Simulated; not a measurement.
# SiO2: iterations to self-consistency

Theory: DFT PBE, scalar-relativistic, plane waves, PAW.

```
CELL_PARAMETERS angstrom
3.97557 2.29530 2.61654
-3.97557 2.29530 2.61654
0.00000 -4.59060 2.61654
ATOMIC_POSITIONS crystal
Si 0.71567 0.28433 0.50000
Si 0.50000 0.71567 0.28433
Si 0.28433 0.50000 0.71567
O 0.30949 0.69051 0.50000
O 0.50000 0.30949 0.69051
O 0.69051 0.50000 0.30949
O 0.00000 0.33352 0.66648
O 0.66648 0.00000 0.33352
O 0.33352 0.66648 0.00000
```

The plane-wave cutoff is 420 eV and the Γ-centred k-mesh is 6×6×6. The occupation rule is Gaussian smearing, 0.02 eV and the spin treatment is unpolarised.

Each run starts from superposed atomic densities and uses Broyden mixing with its automatic preconditioner, at most 120 iterations and the default threshold on the density residual; only the length of the Broyden history differs.

```csv
length of the Broyden history,iterations,converged,"density residual (eV) at iterations 1, 3, 5"
1,13,yes,31 0.43 0.0038
2,11,yes,31 0.43 0.0034
3,10,yes,31 0.43 0.0011
16,8,yes,31 0.26 0.00068
```

This form isn't the usual stable structure of the compound.

Cost: 4 runs of about 0.51 core-minutes in all, on Intel Xeon 6975P-C (Granite Rapids) (shared hosts).